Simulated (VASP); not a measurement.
# TiO (P-62m) in VASP: further runs

The runs below take TiO through single point, with PBE.

All numbers are computed with VASP 6.6.1; they aren't measurements. Logs are shortened: lines on timing, memory, paths and dates and some standing lists are left out, and cuts for length are marked.

## 1. Starting point

The structure is hexagonal, space group P-62m (No. 189). The conventional cell has a = 4.989 Å, b = 4.989 Å, c = 2.873 Å, α = 90.00°, β = 90.00°, γ = 120.00°. Around Ti (site symmetry -62m) lie 3 O at 1.97 Å. Ti (site symmetry -6) is surrounded by 6 O at 2.10 Å. O (site symmetry m2m) is surrounded by 5 Ti at 1.97 to 2.10 Å.

The cell comes from a database or a generator and needn't be the stable form of this composition.

## 2. Single point, PBE

The input, INCAR:

```
ADDGRID = F
ALGO = Normal
EDIFF = 1E-6
ENCUT = 450
GGA = PE
ISIF = 2
ISMEAR = 0
LASPH = T
LCHARG = F
LREAL = F
LWAVE = F
NELM = 100
PREC = Accurate
SIGMA = 0.2
```

The input, KPOINTS:

```
k-points
0
Gamma
  3 3 4
```

The input, POSCAR:

```
TiO
1.0
    4.9890877720      0.0000000000      0.0000000000
   -2.4945438860      4.3206767523      0.0000000000
    0.0000000000      0.0000000000      2.8733134400
Ti O
3 3
Direct
    0.0000000000      0.0000000000      0.0000000000
    0.3333333333      0.6666666667      0.5000000000
    0.6666666667      0.3333333333      0.5000000000
    0.0000000000      0.3944407600      0.0000000000
    0.3944407600      0.0000000000      0.0000000000
    0.6055592400      0.6055592400      0.0000000000
```

Potentials or basis: VASP PAW PBE potentials, release 64 (Ti_sv, O).

Command:

```console
$ cat potpaw_PBE.64/Ti_sv/POTCAR potpaw_PBE.64/O/POTCAR > POTCAR
$ mpirun -np 1 vasp_std > vasp.out
```

OUTCAR:

```text
EDIFF = 1E-6
   ENCUT = 450
   GGA = PE
   ISIF = 2
   ISMEAR = 0
   LASPH = T
   LREAL = F
   NELM = 100
   PREC = Accurate

 Found      9 irreducible k-points:

 Following reciprocal coordinates:
            Coordinates               Weight
  0.000000  0.000000  0.000000      1.000000
  0.333333  0.000000  0.000000      6.000000
  0.333333  0.333333  0.000000      2.000000
  0.000000  0.000000  0.250000      2.000000
  0.333333  0.000000  0.250000     12.000000
  0.333333  0.333333  0.250000      4.000000
   k-points           NKPTS =      9   k-points in BZ     NKDIM =      9   number of bands    NBANDS=     32
   number of dos      NEDOS =    301   number of ions     NIONS =      6
   total plane-waves  NPLWV =  25920
   dimension x,y,z NGX =    36 NGY =   36 NGZ =   20
   dimension x,y,z NGXF=    72 NGYF=   72 NGZF=   40
   ions per type =               3   3
   NGX,Y,Z   is equivalent  to a cutoff of  12.00, 12.00, 11.57 a.u.
   NGXF,Y,Z  is equivalent  to a cutoff of  23.99, 23.99, 23.14 a.u.
 SYSTEM =  unknown system
   PREC   = accura    normal or accurate (medium, high low for compatibility)
   ISTART =      0    job   : 0-new  1-cont  2-samecut
   ICHARG =      2    charge: 1-file 2-atom 10-const
   ISPIN  =      1    spin polarized calculation?
   LNONCOLLINEAR =      F non collinear calculations
   LSORBIT =      F    spin-orbit coupling
   LASPH  =      T    aspherical Exc in radial PAW
   ENCUT  =  450.0 eV  33.07 Ry    5.75 a.u.   8.63  8.63  4.97*2*pi/ulx,y,z
   NELM   =    100;   NELMIN=  2; NELMDL= -5     # of ELM steps
   EDIFF  = 0.1E-05   stopping-criterion for ELM
   LREAL  =      F    real-space projection
   EDIFFG = 0.1E-04   stopping-criterion for IOM
   NSW    =      0    number of steps for IOM
   IBRION =     -1    ionic relax: 0-MD 1-quasi-New 2-CG
   NFREE  =      0    steps in history (QN), initial steepest desc. (CG)
   ISIF   =      2    stress and relaxation
   ISYM   =      2    0-nonsym 1-usesym 2-fastsym
   POTIM  = 0.5000    time-step for ionic-motion
   TEBEG  =    0.0;   TEEND  =   0.0 temperature during run
   PSTRESS=    0.0 pullay stress
   NELECT =      54.0000    total number of electrons
   NUPDOWN=      -1.0000    fix difference up-down
   EMIN   =  10.00;   EMAX   =-10.00  energy-range for DOS
   EFERMI =   0.00;   METHOD = LEGACY
   ISMEAR =     0;   SIGMA  =   0.20  broadening in eV -4-tet -1-fermi 0-gaus
   EFERMI_NEDOS =   21; number of points for ismear=-14 and -15
   IALGO  =     38    algorithm
   IMIX   =      4    mixing-type and parameters
     AMIX     =   0.40;   BMIX     =  1.00
     AMIX_MAG =   1.60;   BMIX_MAG =  1.00
  volume/ion in A,a.u.               =      10.32        69.66
  Fermi-wavevector in a.u.,A,eV,Ry     =   1.563942  2.955423 33.278709  2.445916
  Thomas-Fermi vector in A             =   2.666639
   LORBIT       =      0    0 simple, 1 ext, 2 COOP (PROOUT), +10 PAW based schemes
   GGA     = PE    functional components
   LHFCALC =     F    Hartree Fock is set to
   AEXX    =    0.0000 exact exchange contribution
   IVDW    =     0    specifies the selected vdW correction
   LEPSILON=     F    determine dielectric tensor
   LRPA    =     F    only Hartree local field effects (RPA)
 non-spin polarized calculation
 Gauss-broadening in eV      SIGMA  =   0.20
  energy-cutoff  :      450.00
  volume of cell :       61.94
 maximum number of plane-waves:      1366
 NGX is ok and might be reduce to    36
   NGX = 17   NGY = 17   NGZ =  9

 number of electron      54.0000021 magnetization

 Free energy of the ion-electron system (eV)
  ---------------------------------------------------
  ext. energy  EPLUGINS =         0.00000000
  ---------------------------------------------------
  free energy    TOTEN  =       -53.79792581 eV

  energy without entropy =      -53.78713808  energy(sigma->0) =      -53.79253194

 E-fermi :  10.6872     XC(G=0): -12.4677

 val. band max:       10.4566539602   @ k =   0.3333   0.0000   0.5000
 cond. band min:      10.9422493338   @ k =   0.3333   0.0000   0.0000
 fundamental gap:      0.4855953735
 Fermi energy:        10.6871702100

 k-point     1 :       0.0000    0.0000    0.0000
  band No.  band energies     occupation
      1     -47.6209      2.00000
      2     -47.5420      2.00000
      3     -47.0829      2.00000
      4     -24.0792      2.00000
      5     -24.0792      2.00000
      6     -23.7888      2.00000
      7     -23.7888      2.00000
      8     -23.7748      2.00000
      9     -23.6869      2.00000
     10     -23.4846      2.00000
     11     -23.4846      2.00000
     12     -22.9289      2.00000
     13     -11.3526      2.00000
     14      -9.8312      2.00000
     15      -9.8312      2.00000
     16       1.4566      2.00000
     17       3.1059      2.00000
     18       3.1059      2.00000
     19       4.0492      2.00000
     20       4.0492      2.00000
[... 76 lines left out ...]
     27       8.8755      2.00000
     28      11.1370      0.00147
     29      11.6747      0.00000
     30      11.6747      0.00000
     31      11.7260      0.00000
     32      12.2423      0.00000

 k-point     4 :       0.0000    0.0000    0.2500
  band No.  band energies     occupation
      1     -47.5917      2.00000
      2     -47.5160      2.00000
      3     -47.0615      2.00000
      4     -24.0805      2.00000
      5     -24.0088      2.00000
      6     -24.0088      2.00000
      7     -23.9217      2.00000
      8     -23.7303      2.00000
      9     -23.7303      2.00000
     10     -23.4944      2.00000
     11     -23.4944      2.00000
     12     -23.1244      2.00000
     13     -10.8225      2.00000
     14      -9.9396      2.00000
     15      -9.9396      2.00000
     16       2.3668      2.00000
     17       2.7243      2.00000
     18       2.7243      2.00000
     19       3.1217      2.00000
     20       3.5988      2.00000
     21       3.5988      2.00000
     22       4.6014      2.00000
     23       4.7858      2.00000
     24       4.7858      2.00000
     25       9.3306      2.00000
     26       9.3306      2.00000
     27       9.3971      2.00000
     28      11.2027      0.00027
     29      11.5923      0.00000
     30      11.5923      0.00000
     31      11.6858      0.00000
     32      11.6858      0.00000

 k-point     5 :       0.3333    0.0000    0.2500
  band No.  band energies     occupation
      1     -47.5754      2.00000
      2     -47.5319      2.00000
      3     -47.0620      2.00000
      4     -24.0716      2.00000
      5     -24.0465      2.00000
      6     -23.9870      2.00000
      7     -23.9336      2.00000
      8     -23.7421      2.00000
      9     -23.6768      2.00000
     10     -23.5154      2.00000
     11     -23.5065      2.00000
     12     -23.1201      2.00000
     13     -10.5647      2.00000
     14     -10.1115      2.00000
     15      -9.9807      2.00000
     16       2.0178      2.00000
     17       2.5242      2.00000
     18       3.1093      2.00000
     19       3.2288      2.00000
     20       3.5368      2.00000
     21       3.6605      2.00000
     22       4.0714      2.00000
     23       4.6277      2.00000
     24       5.2562      2.00000
     25       9.1284      2.00000
     26       9.2246      2.00000
     27       9.6730      2.00000
     28      11.0420      0.01211
     29      11.2530      0.00006
     30      11.6914      0.00000
     31      11.9870      0.00000
     32      12.0915      0.00000

 k-point     6 :       0.3333    0.3333    0.2500
  band No.  band energies     occupation
      1     -47.5535      2.00000
      2     -47.5535      2.00000
      3     -47.0622      2.00000
      4     -24.0460      2.00000
      5     -24.0321      2.00000
      6     -24.0321      2.00000
      7     -23.8599      2.00000
      8     -23.8599      2.00000
      9     -23.6468      2.00000
     10     -23.5030      2.00000
     11     -23.5030      2.00000
     12     -23.1197      2.00000
     13     -10.2577      2.00000
     14     -10.2577      2.00000
     15     -10.1199      2.00000
     16       2.3108      2.00000
     17       2.3108      2.00000
     18       2.5420      2.00000
     19       3.4243      2.00000
     20       3.4243      2.00000
     21       3.7985      2.00000
     22       4.4159      2.00000
     23       4.8151      2.00000
     24       4.8151      2.00000
     25       9.0159      2.00000
     26       9.4791      2.00000
     27       9.4791      2.00000
     28      11.3386      0.00000
     29      11.3386      0.00000
     30      11.4855      0.00000
     31      11.8378      0.00000
     32      12.2125      0.00000

 [... further k-points ...]

------------------------ aborting loop because EDIFF is reached ----------------------------------------

  FORCE on cell =-STRESS in cart. coord.  units (eV):
  Direction    XX          YY          ZZ          XY          YZ          ZX
  --------------------------------------------------------------------------------------
  -------------------------------------------------------------------------------------
  Total        0.8264607      0.8264607      0.7652989      0.0000000      0.0000000      0.0000000
  in kB       21.3784816     21.3784816     19.7963784      0.0000000      0.0000000      0.0000000
  external PRESSURE =      20.8511138 kB  Pullay stress =       0.0000000 kB

 VOLUME and BASIS-vectors are now :
 -----------------------------------------------------------------------------
  energy-cutoff  :      450.00
  volume of cell :       61.94
      direct lattice vectors                 reciprocal lattice vectors
     4.989087772  0.000000000  0.000000000     0.200437444  0.115722612  0.000000000
    -2.494543886  4.320676752  0.000000000     0.000000000  0.231445224  0.000000000
     0.000000000  0.000000000  2.873313440     0.000000000  0.000000000  0.348030252

 POSITION                                       TOTAL-FORCE (eV/Angst)
 -----------------------------------------------------------------------------------
      0.00000      0.00000      0.00000        -0.000000     -0.000000      0.000000
     -0.00000      2.88045      1.43666        -0.000000     -0.000000      0.000000
      2.49454      1.44023      1.43666        -0.000000     -0.000000      0.000000
     -0.98395      1.70425      0.00000        -0.003849      0.006666      0.000000
      1.96790      0.00000      0.00000         0.007698     -0.000000     -0.000000
      1.51059      2.61643      0.00000        -0.003849     -0.006666     -0.000000
 -----------------------------------------------------------------------------------
    total drift:                                0.000003      0.000006     -0.000002

  FREE ENERGIE OF THE ION-ELECTRON SYSTEM (eV)
  ---------------------------------------------------
  free  energy   TOTEN  =       -53.7979258058 eV

  energy  without entropy=      -53.7871380840  energy(sigma->0) =      -53.79253194
```

Run time: 12 s. Hardware: 1 thread of Intel Xeon Platinum 8488C (Sapphire Rapids), shared host; peak memory 0.16 GiB.

These settings aren't checked as converged: the numbers below hold their error.

Results:

| Quantity | Value |
| --- | --- |
| Free energy | -53.7979 eV |
| Largest force | 0.008 eV/Å |
| Band gap on the k mesh | none (metal or under the smearing width) |

Caveat: the k mesh is coarse (spacing up to 0.55 Å⁻¹), so the values aren't converged; the cutoff is under 1.25 times the usual one of these potentials, so pressure, stress and relaxed cells hold a basis-set (Pulay) error; semilocal functionals often make such compounds metallic where correlation or magnetic order opens a gap, which also shifts bond lengths.

## 3. Single point, PBE

INCAR is that of step 2.

KPOINTS is that of step 2.

The input, POSCAR:

```
TiO
1.0
    4.9890877720      0.0000000000      0.0000000000
   -2.4945438860      4.3206767523      0.0000000000
    0.0000000000      0.0000000000      2.8733134400
Ti O
3 3
Direct
    0.0160160000      0.0072290000     -0.0050380000
    0.3235960000      0.6568090000      0.4991360000
    0.6571210000      0.3260330000      0.4740560000
   -0.0081450000      0.3758410000      0.0271620000
    0.3870990000     -0.0125600000      0.0093680000
    0.6028860000      0.6045570000      0.0196310000
```

Potentials or basis: VASP PAW PBE potentials, release 64 (Ti_sv, O).

Command:

```console
$ cat potpaw_PBE.64/Ti_sv/POTCAR potpaw_PBE.64/O/POTCAR > POTCAR
$ mpirun -np 1 vasp_std > vasp.out
```

Wall time 21 s (1 thread of Intel Xeon Platinum 8488C (Sapphire Rapids), shared host); peak memory 0.17 GiB.

The run converged, but some of its settings lie outside the range that counts as converged, so its numbers aren't taken as properties of the crystal.

Results:

```yaml
Free_energy: -53.5013 eV
Largest_force: 2.085 eV/Å
Band_gap_on_the_k_mesh: none (metal or under the smearing width)
```

Caveat: the k mesh is coarse (spacing up to 0.55 Å⁻¹), so the values aren't converged; the cutoff is under 1.25 times the usual one of these potentials, so pressure, stress and relaxed cells hold a basis-set (Pulay) error; semilocal functionals often make such compounds metallic where correlation or magnetic order opens a gap, which also shifts bond lengths.

## 4. Single point, PBE

Changes to INCAR since step 3:

```diff
@@ -13,2 +13,2 @@
 PREC = Accurate
-SIGMA = 0.2
+SIGMA = 0.01
```

KPOINTS is that of step 3.

The input, POSCAR:

```
TiO
1.0
    4.9890877720      0.0000000000      0.0000000000
   -2.4945438860      4.3206767523      0.0000000000
    0.0000000000      0.0000000000      2.8733134400
Ti O
3 3
Direct
    0.0000000000      0.0000000000      0.0000000000
    0.3333333333      0.6666666667      0.5000000000
    0.6666666667      0.3333333333      0.5000000000
    0.0000000000      0.3944407600      0.0000000000
    0.3944407600      0.0000000000      0.0000000000
    0.6055592400      0.6055592400      0.0000000000
```

Command:

```console
$ cat potpaw_PBE.64/Ti_sv/POTCAR potpaw_PBE.64/O/POTCAR > POTCAR
$ mpirun -np 1 vasp_std > vasp.out
```

It took 11 s on 1 thread of Intel Xeon Platinum 8488C (Sapphire Rapids), shared host; peak memory 0.16 GiB.

The run converged, but some of its settings lie outside the range that counts as converged, so its numbers aren't taken as properties of the crystal.

What came out:

```yaml
Free_energy: -53.7960 eV
Largest_force: 0.015 eV/Å
Band_gap_on_the_k_mesh: none (metal or under the smearing width)
```

Caveat: the k mesh is coarse (spacing up to 0.55 Å⁻¹), so the values aren't converged; the cutoff is under 1.25 times the usual one of these potentials, so pressure, stress and relaxed cells hold a basis-set (Pulay) error; semilocal functionals often make such compounds metallic where correlation or magnetic order opens a gap, which also shifts bond lengths.

## 5. Single point, PBE

INCAR is that of step 4.

KPOINTS is that of step 4.

The input, POSCAR:

```
TiO
1.0
    4.9890877720      0.0000000000      0.0000000000
   -2.4945438860      4.3206767523      0.0000000000
    0.0000000000      0.0000000000      2.8733134400
Ti O
3 3
Direct
    0.0160160000      0.0072290000     -0.0050380000
    0.3235960000      0.6568090000      0.4991360000
    0.6571210000      0.3260330000      0.4740560000
   -0.0081450000      0.3758410000      0.0271620000
    0.3870990000     -0.0125600000      0.0093680000
    0.6028860000      0.6045570000      0.0196310000
```

Command:

```console
$ cat potpaw_PBE.64/Ti_sv/POTCAR potpaw_PBE.64/O/POTCAR > POTCAR
$ mpirun -np 1 vasp_std > vasp.out
```

Wall time 21 s (1 thread of Intel Xeon Platinum 8488C (Sapphire Rapids), shared host); peak memory 0.17 GiB.

The run converged, but some of its settings lie outside the range that counts as converged, so its numbers aren't taken as properties of the crystal.

Results:

| Quantity | Value |
| --- | --- |
| Free energy | -53.4928 eV |
| Largest force | 2.125 eV/Å |
| Band gap on the k mesh | none (metal or under the smearing width) |

Caveat: the k mesh is coarse (spacing up to 0.55 Å⁻¹), so the values aren't converged; the cutoff is under 1.25 times the usual one of these potentials, so pressure, stress and relaxed cells hold a basis-set (Pulay) error; semilocal functionals often make such compounds metallic where correlation or magnetic order opens a gap, which also shifts bond lengths.

## 6. Single point, PBE

Changes to INCAR since step 5:

```diff
@@ -12,3 +12,3 @@
 NELM = 100
-PREC = Accurate
-SIGMA = 0.01
+PREC = Low
+SIGMA = 0.05
```

KPOINTS is that of step 5.

The input, POSCAR:

```
TiO
1.0
    4.9890877720      0.0000000000      0.0000000000
   -2.4945438860      4.3206767523      0.0000000000
    0.0000000000      0.0000000000      2.8733134400
Ti O
3 3
Direct
    0.0000000000      0.0000000000      0.0000000000
    0.3333333333      0.6666666667      0.5000000000
    0.6666666667      0.3333333333      0.5000000000
    0.0000000000      0.3944407600      0.0000000000
    0.3944407600      0.0000000000      0.0000000000
    0.6055592400      0.6055592400      0.0000000000
```

Potentials or basis: VASP PAW PBE potentials, release 64 (Ti_sv, O).

Command:

```console
$ cat potpaw_PBE.64/Ti_sv/POTCAR potpaw_PBE.64/O/POTCAR > POTCAR
$ mpirun -np 1 vasp_std > vasp.out
```

Wall time 8.8 s (1 thread of Intel Xeon Platinum 8488C (Sapphire Rapids), shared host); peak memory 0.12 GiB.

The run converged, but some of its settings lie outside the range that counts as converged, so its numbers aren't taken as properties of the crystal.

What came out:

| Quantity | Value |
| --- | --- |
| Free energy | -53.8022 eV |
| Band gap on the k mesh | none (metal or under the smearing width) |

Caveat: the k mesh is coarse (spacing up to 0.55 Å⁻¹), so the values aren't converged; the cutoff is under 1.25 times the usual one of these potentials, so pressure, stress and relaxed cells hold a basis-set (Pulay) error; semilocal functionals often make such compounds metallic where correlation or magnetic order opens a gap, which also shifts bond lengths.

## 7. For comparison

An earlier run on the cell as given: functional PBE; potentials or basis VASP PAW PBE potentials, release 64 (Ti_sv, O); cutoff 520 eV; k mesh 6 × 6 × 9; occupations fermi-dirac, width 0.05 eV; no spin polarisation.

* Pressure: 3.2 GPa
* Band gap on the k mesh: none (metal or under the smearing width)
